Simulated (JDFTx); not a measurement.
The system is SnAs.

```
Sn As
1.0
     0.00000    2.84050    2.84050
     2.84050    0.00000    2.84050
     2.84050    2.84050    0.00000
Sn As
1 1
Direct
  0.00000 0.00000 0.00000
  0.50000 0.50000 0.50000
```

| Quantity | Value |
| --- | --- |
| Program | JDFTx 1.7.0 (patched build) |
| Task | single point |
| Functional | PBEsol |
| Potentials or basis | PseudoDojo-SR-PBEsol-0.4.1-standard with smoothed tails |
| Cutoff | 1143 eV |
| Density cutoff | 9143 eV |
| k mesh | 8 × 8 × 8 |
| Occupations | fermi-dirac, width 0.05 eV |
| Spin | no spin polarisation |

On this cell: pressure 1.5 GPa; largest force zero by symmetry; band gap on the k mesh none (metal or under the smearing width).

The same run follows on a disturbed copy (atoms moved at random, drawn with an rms of 0.05 Å):

```
Sn As
1.0
     0.00000    2.84050    2.84050
     2.84050    0.00000    2.84050
     2.84050    2.84050    0.00000
Sn As
1 1
Direct
  0.01115 0.00113 0.99703
  0.50723 0.49538 0.49176
```

Problem. What does the disturbed cell give?

Solution. The energy (extrapolated to zero smearing) moves by +1.1 meV/atom; pressure 1.6 GPa; largest force 0.087 eV/Å; band gap on the k mesh none (metal or under the smearing width).

Forces in eV/Å, atoms in the order of the input:
```
Sn  -0.056 -0.046 -0.049
As   0.055  0.047  0.048
```

Run times: of two timed runs behind this (PBEsol single point; inputs of 2 atoms), the shorter took 62 s of wall time and the longer 8.4 min, on one thread of Intel Xeon 6975P-C (Granite Rapids). Launch command: `jdftx -c 1 -i SnAs.in -o SnAs.out`. The hosts were shared, so the times are rough.
